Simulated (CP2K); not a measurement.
# MnO under changes of volume

One of the cells (10.999 Å³/atom); the others are scaled copies at fixed shape and fractional positions:

```
Mn O
1.0
     3.14508    0.00000    0.00000
     1.57254    2.72372    0.00000
     1.57254    0.90791    2.56795
Mn O
1 1
Cartesian
  0.0000 0.0000 0.0000
  3.1451 1.8158 1.2840
```

The cell is a database's computed one.

| Property | Result |
| --- | --- |
| Program | CP2K 2026.2 |
| Functional | PBE |
| Potentials or basis | POTENTIAL_UZH Mn GTH-PBE-q15, O GTH-PBE-q6; TZVP-MOLOPT-PBE-GTH basis |
| Density cutoff | 8163 eV |
| k mesh | 10 × 10 × 10 |
| Occupations | fermi-dirac, width 0.05 eV |
| Spin | collinear spin, ferromagnetic start |
| Starting moments | [4.0, 0.0] μB |

| volume (Å³/atom) | energy over the lowest point (meV/atom) | pressure (GPa) | moment (μB per cell) |
| --- | --- | --- | --- |
| 10.339 | ? | ? | ? |
| 10.559 | 18.69 | 9.0 | 4.80 |
| 10.779 | 8.57 | 5.6 | 4.81 |
| 10.999 | 2.74 | 3.0 | 4.85 |
| 11.219 | 0.00 | 0.7 | 4.90 |
| 11.439 | 0.27 | -1.5 | 4.93 |
| 11.659 | 3.75 | -3.6 | 4.95 |

What does the run at 10.339 Å³/atom give?

Energy over the lowest point 34.10 meV/atom; pressure 12.3 GPa; moment 4.75 μB per cell.

Worked out: A Birch-Murnaghan fit of order 3 (a polynomial in V^(-2/3)) to the other rows has its minimum at 11.29 Å³/atom with B0 = V·E''(V) = 113 GPa and B' = 4.0. It gives 32.77 meV/atom at 10.339 Å³/atom, against the run's 34.10, and -dE/dV = 11.9 GPa, against 12.3. A parabola through the other rows of the moment, of slope 0.145 μB per Å³/atom there, extrapolates to 4.76 μB, against the run's 4.75.

Energies are extrapolated to zero smearing.

Caveats: the basis of atomic orbitals isn't converged, which shifts pressures, moduli and gaps; a cell with one magnetic atom can't hold antiferromagnetic order, which such compounds often take.

Cost: 7 timed runs behind this (PBE single point; inputs of 2 atoms) took 4.4 to 7.5 min of wall time each (median 6.8 min), on one thread of Arm Neoverse V1. Launch command: `OMP_NUM_THREADS=1 cp2k.psmp -i mno_eos.inp -o mno_eos.out`. The hosts were shared with other jobs.
